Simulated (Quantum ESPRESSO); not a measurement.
TaC in Quantum ESPRESSO: the effect of functional

Crystal: TaC.

```xyz
2
Lattice="0.0000 2.2230 2.2230 2.2230 0.0000 2.2230 2.2230 2.2230 0.0000" Properties=species:S:1:pos:R:3 pbc="T T T"
Ta    0.0000    0.0000    0.0000
C     2.2230    2.2230    2.2230
```

Alike in all runs:

| Quantity | Value |
| --- | --- |
| Program | Quantum ESPRESSO 7.5 |
| Task | band structure |
| Potentials or basis | SG15 PBE 1.2 |
| Cutoff | 1197 eV |
| Density cutoff | 4789 eV |
| k mesh | 8 × 8 × 8 |
| Occupations | fermi-dirac, width 0.05 eV |
| Spin | no spin polarisation |

| functional | pressure (GPa) |
| --- | --- |
| r2SCAN | ? |
| SCAN | -8.5 |
| rSCAN | -8.0 |

**Question.** What does the run with functional r2SCAN give?

**Answer.** Pressure -6.5 GPa.

Caveats: the potentials were made for another functional, which shifts forces and pressure.

Runs at the PBE level aren't shown here.

Wall time of the runs with 2 atoms in the input: SCAN band structure, 7.7 min; r2SCAN band structure, 7.7 min; rSCAN band structure, 8.3 min. They ran on one thread of AMD EPYC 7B13 (Zen 3). Each time covers all that its run computed. The hosts were shared with other jobs, which can slow a run.
